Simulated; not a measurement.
Write the native input for the program that does the following.

* Task: single point
* Functional: PBE
* Potentials or basis: built-in PAW
* Cutoff: 420 eV (not typed: the program's choice for these potentials)
* k mesh: 6 × 6 × 5
* Occupations: gaussian, width 0.014 eV
* Spin: no spin polarisation

BaAs2Pd2:

```
Ba Pd As
1.0
     4.37614    0.00000    0.00000
     0.00000    4.37614    0.00000
     0.00000    0.00000    5.78548
Ba Pd As
1 2 2
Direct
  0.00000 0.00000 0.00000
  0.00000 0.50000 0.50000
  0.50000 0.00000 0.50000
  0.50000 0.50000 0.27529
  0.50000 0.50000 0.72471
```

The cell is a database's computed one.

The input as run:

input.yaml

```yaml
crystal:
  lattice:
    - [4.37614244, 0.0, 0.0]
    - [0.0, 4.37614244, 0.0]
    - [0.0, 0.0, 5.78547594]
  atoms:
    - { symbol: Ba, position: [0.0, 0.0, 0.0] }
    - { symbol: Pd, position: [0.0, 0.5, 0.5] }
    - { symbol: Pd, position: [0.5, 0.0, 0.5] }
    - { symbol: As, position: [0.5, 0.5, 0.27529316] }
    - { symbol: As, position: [0.5, 0.5, 0.72470684] }
hamiltonian:
  xc: pbe
  pseudopotentials: { kind: paw }
kpoints:
  mp_grid: { grid: [6, 6, 5] }
scf:
  occupations: { method: gaussian, width: 0.014 }
output:
  forces: true
  stress: true
  eigenvalues: true
  write_density: true
  write_potential: true
  elf: true
  volumetric_format: npy
```

Potentials or basis: built-in PAW.

Run with:

```sh
$ dft run input.yaml --threads 2 --pin off --max-ram 5632MiB --backend cpu --events-out ev --progress --plain --runs-dir out
```

Results of the run:

- Pressure: 2.5 GPa
- Largest force: 0.612 eV/Å
- Band gap on the k mesh: none (metal or under the smearing width)

Run time: 3.9 s on 2 threads of Intel(R) Xeon(R) 6975P-C (Granite Rapids), with other jobs on the host, peak memory 0.51 GiB.
